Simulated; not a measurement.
## Fe: the effect of functional

The system is Fe.

```
CELL_PARAMETERS angstrom
0.02466 1.74032 1.76881
1.76939 0.00758 1.78590
1.79126 1.77927 -0.01429
ATOMIC_POSITIONS crystal
Fe 0.00000 0.00000 0.00000
```

This isn't the form of Fe at room conditions, which is bcc.

The cell isn't the ideal one: cell sheared at random, sigma 0.01, atoms nudged by 0.01 Å.

Alike in all runs:

- Program: an electronic-structure code
- Task: projected density of states
- Potentials or basis: built-in PAW
- k mesh: 7 × 7 × 7
- Occupations: fermi-dirac, width 0.05 eV
- Spin: collinear spin, ferromagnetic start
- Starting moments: [3.0] μB

```csv
functional,cutoff,pressure (GPa),moment (μB)
LDA,420 eV (not typed: the program's choice for these potentials),-29.0,1.08
PBE,420 eV (not typed: the program's choice for these potentials),-8.4,1.29
PBEsol,420 eV (not typed: the program's choice for these potentials),-18.6,1.28
RPBE,420 eV (not typed: the program's choice for these potentials),-2.8,1.29
revPBE,420 eV (not typed: the program's choice for these potentials),-4.3,1.29
BLYP,420 eV (not typed: the program's choice for these potentials),1.0,1.28
r2SCAN,500 eV (not typed: the program's choice for these potentials),?,?
```

Problem. What does the run with functional r2SCAN give?

Solution. Pressure 20.8 GPa; moment 2.74 μB.

Caveats: all runs use coarse meshes; the PAW data sets come from PBE, with cores solved anew for the run's functional, which leaves a small shift of forces and pressure (some runs); the pressure on the cell as given is tens of GPa (some runs); the magnetic or orbital state may not be the lowest (some runs).

Cost: 7 timed runs behind this needed 16 to 19 s of wall time each (median 18 s), on 2 threads of Arm Neoverse V1. Launch command: `dft run input.yaml --threads 2 --pin off --max-ram 5632MiB --backend cpu --events-out ev --progress --plain --runs-dir out`. The hosts were shared, and the program was a development build.
